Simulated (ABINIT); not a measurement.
# TaN (Fm-3m) in ABINIT: further runs

One crystal, TaN, is run at these levels: PBE, BP86+D3, PBE+D3(BJ), rPW86PBE; tasks: equation of state, band structure.

Program: ABINIT 10.8.3 (patched build). These are calculated values, not measurements. Logs are shortened: lines on timing, memory, paths and dates and some standing lists are left out, and cuts for length are marked. The log counts tension as positive stress, the text compression.

## 1. The crystal as given

The structure is cubic, space group Fm-3m (No. 225). The conventional cell has a = 4.423 Å, b = 4.423 Å, c = 4.423 Å, α = 90.00°, β = 90.00°, γ = 90.00°. Around Ta (site symmetry m-3m) lie 6 N at 2.21 Å. N (site symmetry m-3m) has 6 Ta at 2.21 Å as nearest neighbours.

The cell comes from a database or a generator and needn't be the stable form of this composition.

## 2. Equation of state, PBE

Contents of run.abi:

```
# Datasets: one volume each
ndtset 7
getwfk -1
scalecart1 3*0.9795861087
scalecart2 3*0.9864848297
scalecart3 3*0.9932883884
scalecart4 3*1.0000000000
scalecart5 3*1.0066227096
scalecart6 3*1.0131594038
scalecart7 3*1.0196128224

# Pseudopotentials
pp_dirpath "./"
pseudos "Ta.GGA_PBE-JTH.xml, N.GGA_PBE-JTH.xml"

# Structure
acell 5.9097083415 5.9097083415 5.9097083415
rprim
     0.0000000000     0.7071067812     0.7071067812
     0.7071067812     0.0000000000     0.7071067812
     0.7071067812     0.7071067812     0.0000000000
ntypat 2
znucl 73 7
natom 2
typat 1 2
xred
     0.5000000000     0.5000000000     0.5000000000
     0.0000000000     0.0000000000     0.0000000000

# Plane-wave basis
ecut 25.0
pawecutdg 47.0

# k points
kptopt 1
ngkpt 10 10 10
nshiftk 1
shiftk 0.0 0.0 0.0

# Exchange and correlation
ixc 11

# Bands and occupations
nband 13
occopt 3
tsmear 0.05 eV

# SCF cycle
nstep 100
tolvrs 1.0e-9

# Output
iomode 3
prtwf 1
prtden 0
prteig 0
prtebands 0
enunit 1
```

Potentials or basis: JTH PAW PBE v2.0.

Started as:

```console
> abinit run.abi > log 2>&1
```

run.abo:

```text
.Version 10.8.3 of ABINIT
 DATASET    1 : space group Fm -3 m (#225); Bravais cF (face-center cubic)
================================================================================
 Values of the parameters that define the memory need for DATASET  1.
     intxc =       0    ionmov =       0      iscf =      17    lmnmax =      18
     lnmax =       6     mgfft =      30  mpssoang =       3    mqgrid =    3001
     natom =       2  nloc_mem =       2    nspden =       1   nspinor =       1
    nsppol =       1      nsym =      48    n1xccc =       1    ntypat =       2
    occopt =       3   xclevel =       2
       mpw =         845          nfft =       27000          nkpt =          47
 PAW method is used; the additional fine FFT grid is defined by:
   mgfftf=        36    nfftf =     46656
================================================================================
================================================================================
[... 71 lines left out ...]
 DATASET    7 : space group Fm -3 m (#225); Bravais cF (face-center cubic)
================================================================================
 Values of the parameters that define the memory need for DATASET  7.
     intxc =       0    ionmov =       0      iscf =      17    lmnmax =      18
     lnmax =       6     mgfft =      30  mpssoang =       3    mqgrid =    3001
     natom =       2  nloc_mem =       2    nspden =       1   nspinor =       1
    nsppol =       1      nsym =      48    n1xccc =       1    ntypat =       2
    occopt =       3   xclevel =       2
       mpw =         938          nfft =       27000          nkpt =          47
 PAW method is used; the additional fine FFT grid is defined by:
   mgfftf=        40    nfftf =     64000
================================================================================
================================================================================

--------------------------------------------------------------------------------
------------- Echo of variables that govern the present computation ------------
--------------------------------------------------------------------------------
 -outvars: echo values of preprocessed input variables --------
            acell      5.9097083415E+00  5.9097083415E+00  5.9097083415E+00 Bohr
              amu      1.80947900E+02  1.40067400E+01
             ecut      2.50000000E+01 Hartree
           enunit           1
           getwfk          -1
              ixc          11
           jdtset        1    2    3    4    5    6    7
         kptrlatt       10    0    0      0   10    0      0    0   10
          kptrlen1     5.78906820E+01
          kptrlen2     5.82983763E+01
          kptrlen3     5.87004467E+01
          kptrlen4     5.90970834E+01
          kptrlen5     5.94884662E+01
          kptrlen6     5.98747658E+01
          kptrlen7     6.02561440E+01
            natom           2
            nband          13
           ndtset           7
            ngfft          30      30      30
          ngfftdg1         36      36      36
          ngfftdg2         36      36      36
          ngfftdg3         40      40      40
          ngfftdg4         40      40      40
          ngfftdg5         40      40      40
          ngfftdg6         40      40      40
          ngfftdg7         40      40      40
             nkpt          47
            nstep         100
             nsym          48
           ntypat           2
           occopt           3
        pawecutdg      4.70000000E+01 Hartree
         pawxcdev           0
           prtden           0
        prtebands           0
           prteig           0
            rprim1     0.0000000000E+00  6.9267198023E-01  6.9267198023E-01
                       6.9267198023E-01  0.0000000000E+00  6.9267198023E-01
                       6.9267198023E-01  6.9267198023E-01  0.0000000000E+00
            rprim2     0.0000000000E+00  6.9755011263E-01  6.9755011263E-01
                       6.9755011263E-01  0.0000000000E+00  6.9755011263E-01
                       6.9755011263E-01  6.9755011263E-01  0.0000000000E+00
            rprim3     0.0000000000E+00  7.0236095512E-01  7.0236095512E-01
                       7.0236095512E-01  0.0000000000E+00  7.0236095512E-01
                       7.0236095512E-01  7.0236095512E-01  0.0000000000E+00
            rprim4     0.0000000000E+00  7.0710678120E-01  7.0710678120E-01
                       7.0710678120E-01  0.0000000000E+00  7.0710678120E-01
                       7.0710678120E-01  7.0710678120E-01  0.0000000000E+00
            rprim5     0.0000000000E+00  7.1178974407E-01  7.1178974407E-01
                       7.1178974407E-01  0.0000000000E+00  7.1178974407E-01
                       7.1178974407E-01  7.1178974407E-01  0.0000000000E+00
            rprim6     0.0000000000E+00  7.1641188486E-01  7.1641188486E-01
                       7.1641188486E-01  0.0000000000E+00  7.1641188486E-01
                       7.1641188486E-01  7.1641188486E-01  0.0000000000E+00
            rprim7     0.0000000000E+00  7.2097514092E-01  7.2097514092E-01
                       7.2097514092E-01  0.0000000000E+00  7.2097514092E-01
                       7.2097514092E-01  7.2097514092E-01  0.0000000000E+00
          spgroup         225
           tolvrs      1.00000000E-09
           tsmear      1.83746611E-03 Hartree
            typat      1  2
           useylm           1
           xangst1     2.1661812912E+00  2.1661812912E+00  2.1661812912E+00
                       0.0000000000E+00  0.0000000000E+00  0.0000000000E+00
           xangst2     2.1814365916E+00  2.1814365916E+00  2.1814365916E+00
                       0.0000000000E+00  0.0000000000E+00  0.0000000000E+00
           xangst3     2.1964814575E+00  2.1964814575E+00  2.1964814575E+00
                       0.0000000000E+00  0.0000000000E+00  0.0000000000E+00
           xangst4     2.2113229986E+00  2.2113229986E+00  2.2113229986E+00
                       0.0000000000E+00  0.0000000000E+00  0.0000000000E+00
           xangst5     2.2259679486E+00  2.2259679486E+00  2.2259679486E+00
                       0.0000000000E+00  0.0000000000E+00  0.0000000000E+00
           xangst6     2.2404226908E+00  2.2404226908E+00  2.2404226908E+00
                       0.0000000000E+00  0.0000000000E+00  0.0000000000E+00
           xangst7     2.2546932838E+00  2.2546932838E+00  2.2546932838E+00
                       0.0000000000E+00  0.0000000000E+00  0.0000000000E+00
            xcart1     4.0934893795E+00  4.0934893795E+00  4.0934893795E+00
                       0.0000000000E+00  0.0000000000E+00  0.0000000000E+00
            xcart2     4.1223177192E+00  4.1223177192E+00  4.1223177192E+00
                       0.0000000000E+00  0.0000000000E+00  0.0000000000E+00
            xcart3     4.1507483952E+00  4.1507483952E+00  4.1507483952E+00
                       0.0000000000E+00  0.0000000000E+00  0.0000000000E+00
            xcart4     4.1787948432E+00  4.1787948432E+00  4.1787948432E+00
                       0.0000000000E+00  0.0000000000E+00  0.0000000000E+00
            xcart5     4.2064697879E+00  4.2064697879E+00  4.2064697879E+00
                       0.0000000000E+00  0.0000000000E+00  0.0000000000E+00
            xcart6     4.2337852919E+00  4.2337852919E+00  4.2337852919E+00
                       0.0000000000E+00  0.0000000000E+00  0.0000000000E+00
            xcart7     4.2607528043E+00  4.2607528043E+00  4.2607528043E+00
                       0.0000000000E+00  0.0000000000E+00  0.0000000000E+00
             xred      5.0000000000E-01  5.0000000000E-01  5.0000000000E-01
                       0.0000000000E+00  0.0000000000E+00  0.0000000000E+00
            znucl       73.00000    7.00000

================================================================================

 chkinp: Checking input parameters for consistency, jdtset=   1.

 chkinp: Checking input parameters for consistency, jdtset=   2.
[... 46 lines left out ...]
 getcut: wavevector=  0.0000  0.0000  0.0000  ngfft=  36  36  36
         ecut(hartree)=     47.000   => boxcut(ratio)=   2.01502

--- Pseudopotential description ------------------------------------------------
- pspini: atom type   1  psp file is ./Ta.GGA_PBE-JTH.xml
 Pseudopotential format is: paw10
 basis_size (lnmax)=  6 (lmn_size= 18), orbitals=   0   0   1   1   2   2
 Spheres core radius: rc_sph= 2.41973345
 Shapefunction is SIN type: shapef(r)=[sin(pi*r/rshp)/(pi*r/rshp)]**2
 Radius for shape functions =  2.11065461
 Compensation charge density is not taken into account in XC energy/potential

- pspini: atom type   2  psp file is ./N.GGA_PBE-JTH.xml
 Pseudopotential format is: paw10
 basis_size (lnmax)=  4 (lmn_size=  8), orbitals=   0   0   1   1
 Spheres core radius: rc_sph= 1.20497474
 Shapefunction is SIN type: shapef(r)=[sin(pi*r/rshp)/(pi*r/rshp)]**2
 Radius for shape functions =  1.00243812
 Compensation charge density is not taken into account in XC energy/potential

   1.44004365E+03                                ecore*ucvol(ha*bohr**3)
--------------------------------------------------------------------------------

================================================================================

--- !BeginCycle
iteration_state: {dtset: 1, }
solver: {iscf: 17, nstep: 100, nline: 4, wfoptalg: 10, }
tolerances: {tolvrs: 1.00E-09, }
...
[... 1275 lines left out ...]
-Cartesian components of stress tensor (GPa)         [Pressure= -1.8427E+01 GPa]
- sigma(1 1)=  1.84265476E+01  sigma(3 2)=  0.00000000E+00
- sigma(2 2)=  1.84265476E+01  sigma(3 1)=  0.00000000E+00
- sigma(3 3)=  1.84265476E+01  sigma(2 1)=  0.00000000E+00

== END DATASET(S) ==============================================================
================================================================================

 -outvars: echo values of variables after computation  --------
            acell      5.9097083415E+00  5.9097083415E+00  5.9097083415E+00 Bohr
           etotal1    -6.9060472206E+01
           etotal2    -6.9062194081E+01
           etotal3    -6.9063116847E+01
           etotal4    -6.9063313178E+01
           etotal5    -6.9062865657E+01
           etotal6    -6.9061842054E+01
           etotal7    -6.9060297935E+01
            fcart1    -0.0000000000E+00 -0.0000000000E+00 -0.0000000000E+00
                      -0.0000000000E+00 -0.0000000000E+00 -0.0000000000E+00
            fcart2    -0.0000000000E+00 -0.0000000000E+00 -0.0000000000E+00
                      -0.0000000000E+00 -0.0000000000E+00 -0.0000000000E+00
            fcart3    -0.0000000000E+00 -0.0000000000E+00 -0.0000000000E+00
                      -0.0000000000E+00 -0.0000000000E+00 -0.0000000000E+00
            fcart4    -0.0000000000E+00 -0.0000000000E+00 -0.0000000000E+00
                      -0.0000000000E+00 -0.0000000000E+00 -0.0000000000E+00
            fcart5    -0.0000000000E+00 -0.0000000000E+00 -0.0000000000E+00
                      -0.0000000000E+00 -0.0000000000E+00 -0.0000000000E+00
[... 38 lines left out ...]
                       0.0000000000E+00  0.0000000000E+00  0.0000000000E+00
           xangst1     2.1661812912E+00  2.1661812912E+00  2.1661812912E+00
                       0.0000000000E+00  0.0000000000E+00  0.0000000000E+00
           xangst2     2.1814365916E+00  2.1814365916E+00  2.1814365916E+00
                       0.0000000000E+00  0.0000000000E+00  0.0000000000E+00
           xangst3     2.1964814575E+00  2.1964814575E+00  2.1964814575E+00
                       0.0000000000E+00  0.0000000000E+00  0.0000000000E+00
           xangst4     2.2113229986E+00  2.2113229986E+00  2.2113229986E+00
                       0.0000000000E+00  0.0000000000E+00  0.0000000000E+00
           xangst5     2.2259679486E+00  2.2259679486E+00  2.2259679486E+00
                       0.0000000000E+00  0.0000000000E+00  0.0000000000E+00
           xangst6     2.2404226908E+00  2.2404226908E+00  2.2404226908E+00
                       0.0000000000E+00  0.0000000000E+00  0.0000000000E+00
           xangst7     2.2546932838E+00  2.2546932838E+00  2.2546932838E+00
                       0.0000000000E+00  0.0000000000E+00  0.0000000000E+00
             xred      5.0000000000E-01  5.0000000000E-01  5.0000000000E-01
                       0.0000000000E+00  0.0000000000E+00  0.0000000000E+00
 Calculation completed.
```

Wall time 2.5 min (1 thread of Arm Neoverse V1, shared host); peak memory 0.15 GiB.

Results:

```yaml
Equilibrium_volume: 10.77 Å³/atom
Bulk_modulus: 331 GPa
Pressure_derivative_of_the_bulk_modulus: 4.5
```

Energy against volume, from the lowest point:
| volume (Å³/atom) | energy (meV/atom) |
| --- | --- |
| 10.164 | 38.65 |
| 10.381 | 15.23 |
| 10.597 | 2.67 |
| 10.813 | 0.00 |
| 11.030 | 6.09 |
| 11.246 | 20.02 |
| 11.462 | 41.02 |

Caveat: the cutoff is too short for stress, so the log's stress isn't used; pressures at fixed basis lie under the slope of the energies.

## 3. Equation of state, BP86+D3

run.abi, as its differences from that of step 2:

```diff
@@ -40,3 +40,4 @@
 # Exchange and correlation
-ixc 11
+ixc -106132
+vdw_xc 6
 
@@ -57,2 +58,2 @@
 prtebands 0
-enunit 1
+enunit 2
```

Potentials or basis: JTH PAW PBE v2.0.

Started as:

```console
> abinit run.abi > log 2>&1
```

It took 2.7 min on 1 thread of Arm Neoverse V1, shared host; peak memory 0.15 GiB.

Results (log left out):

```
Equilibrium volume                      : 10.36 Å³/atom
Bulk modulus                            : 366 GPa
Pressure derivative of the bulk modulus : 4.6
```

Energy against volume, from the lowest point:
| volume (Å³/atom) | energy (meV/atom) |
| --- | --- |
| 10.164 | 4.19 |
| 10.381 | 0.00 |
| 10.597 | 5.95 |
| 10.813 | 21.08 |
| 11.030 | 44.27 |
| 11.246 | 74.61 |
| 11.462 | 111.46 |

Caveat: the cutoff is too short for stress, so the log's stress isn't used; pressures at fixed basis lie under the slope of the energies; the PAW data sets were made with another functional, which shifts forces and pressure a little. Spin-orbit coupling is left out, which matters for the levels of Ta.

[end of part 1 of 2]
